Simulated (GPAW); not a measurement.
## MgCo3C in GPAW: convergence with k mesh

MgCo3C:

```
Co Mg C
1.0
     3.76239    0.00000    0.00000
     0.00000    3.76239    0.00000
     0.00000    0.00000    3.76239
Co Mg C
3 1 1
Direct
  0.50000 0.50000 0.00000
  0.50000 0.00000 0.50000
  0.00000 0.50000 0.50000
  0.00000 0.00000 0.00000
  0.50000 0.50000 0.50000
```

The cell comes from a database or a generator and needn't be the stable form of this composition.

| Quantity | Value |
| --- | --- |
| Program | GPAW 26.7.0 |
| Task | hyperfine couplings |
| Functional | PBE |
| Potentials or basis | GPAW PAW data sets (gpaw-data 1.2.1), other valence |
| Cutoff | 600 eV |
| Basis | pw |
| k mesh | 2 × 2 × 2 |
| Occupations | fermi-dirac, width 0.05 eV |
| Spin | collinear spin, antiferromagnetic start |
| Starting moments | [2.0, -2.0, 2.0, 0.0, 0.0] μB |

These are the settings of the first run; the series varies k mesh, with any setting tied to it.

Hardware: 1 thread of Intel(R) Xeon(R) 6975P-C (Granite Rapids), with other jobs on the host.

```tsv
k mesh	energy less the tightest run, at zero smearing (meV/atom)	pressure (GPa)	largest site moment (μB)	SCF cycles	CPU time (s)	peak memory (GiB)
2 × 2 × 2	126.23	3.45	0.48	19	20	0.18
3 × 3 × 3	-1.86	2.29	0.25	23	23	0.18
4 × 4 × 4	6.21	2.77	0.36	18	46	0.21
5 × 5 × 5	-0.11	2.87	0.41	20	51	0.21
6 × 6 × 6	timed out after 110 s	-	-	-	-	-
7 × 7 × 7	-0.06	2.81	0.41	19	100	0.27
8 × 8 × 8	0.00	2.76	0.39	20	190	0.36
```

Against the tightest run, the energy stays within 1 meV/atom from 5 × 5 × 5 on; the pressure stays within 0.1 GPa from 7 × 7 × 7 on; the largest site moment stays within 0.02 μB from 5 × 5 × 5 on. Meshes of other sizes hit other points, so gaps and Fermi surfaces needn't settle smoothly. The tightest run that finished is the yardstick and may itself not be fully converged.

Caveat, for the tightest run too: the cutoff is short for stress and forces, so pressures can be off by a GPa or more; the dipolar part lacks the spin inside other atoms' spheres.
